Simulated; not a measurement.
**Calculated field gradients at the nuclei for BaSnS3**

The cell is a Materials Project structure (computed, not necessarily an observed phase).

```cif
data_BaSnS3
_symmetry_space_group_name_H-M 'Pnma'
_symmetry_Int_Tables_number 62
_cell_length_a 8.6085
_cell_length_b 3.9602
_cell_length_c 14.6978
_cell_angle_alpha 90.000
_cell_angle_beta 90.000
_cell_angle_gamma 90.000
loop_
_atom_site_label
_atom_site_type_symbol
_atom_site_symmetry_multiplicity
_atom_site_Wyckoff_symbol
_atom_site_fract_x
_atom_site_fract_y
_atom_site_fract_z
Ba Ba 4 c 0.0765 0.7500 0.1739
Sn Sn 4 c 0.1672 0.2500 0.4436
S9 S 4 c 0.1633 0.2500 0.0023
S11 S 4 c 0.5275 0.2500 0.9002
S14 S 4 c 0.7874 0.2500 0.2079
```

One atom of each set is listed.

Method: Kohn–Sham DFT, r2SCAN, plane waves and PAW, scalar-relativistic, 500 eV cutoff, Γ-centred 4×7×2 k-points, Fermi–Dirac smearing 0.02 eV.

Conventions: |V_zz| ≥ |V_yy| ≥ |V_xx|, η = (V_xx − V_yy)/V_zz, C_Q = eQV_zz/h.

¹³⁵Ba: I = 3/2, Q = 153.0 mb; ³³S: I = 3/2, Q = -69.40 mb. Q values from Pyykkö, Mol. Phys. 116, 1328 (2018).

```json
{"site": "Ba", "atoms": "4", "first shell": "9 S at 3.20–3.58 Å; also 2 Ba at 3.96 Å", "V_zz (10²¹ V/m²)": "-7.81", "η": "0.20", "C_Q (MHz)": "-28.9"}
{"site": "Sn", "atoms": "4", "first shell": "6 S at 2.45–2.67 Å", "V_zz (10²¹ V/m²)": "-8.96", "η": "0.49", "C_Q (MHz)": "–"}
{"site": "S9", "atoms": "4", "first shell": "2 Sn at 2.61 Å, angle 99°; also 3 Ba at 3.29–3.31 Å", "V_zz (10²¹ V/m²)": "-10.83", "η": "0.84", "C_Q (MHz)": "18.2"}
{"site": "S11", "atoms": "4", "first shell": "3 Sn at 2.59–2.67 Å", "V_zz (10²¹ V/m²)": "-5.91", "η": "0.13", "C_Q (MHz)": "9.91"}
{"site": "S14", "atoms": "4", "first shell": "1 Sn at 2.45 Å; also 4 Ba at 3.20–3.22 Å", "V_zz (10²¹ V/m²)": "13.16", "η": "0.33", "C_Q (MHz)": "-22.1"}
```

At Sn V_zz points along its shortest bond, to S (within 3°). At S14 V_zz points along its bond to Sn (within 1°).

Sn has no stable isotope with a ground-state quadrupole moment in the table, so no C_Q is given.

Without spin–orbit coupling (the program notes it for Ba and Sn) the gradients can shift by some per cent, and by up to a factor of two, as the program warns. With these PAW files V_zz is typically within 2 to 3 % of all-electron values, but misses above 10 % occur on Sn.

The run took 4.2 min of wall time (4.2 min of CPU time) and 2.1 GiB at its peak, on 1 thread of Arm Neoverse V1 (aarch64; 8 cores open to the job, memory cap 2.5 GiB, no GPU), a shared host with a load of 0.3 a core.
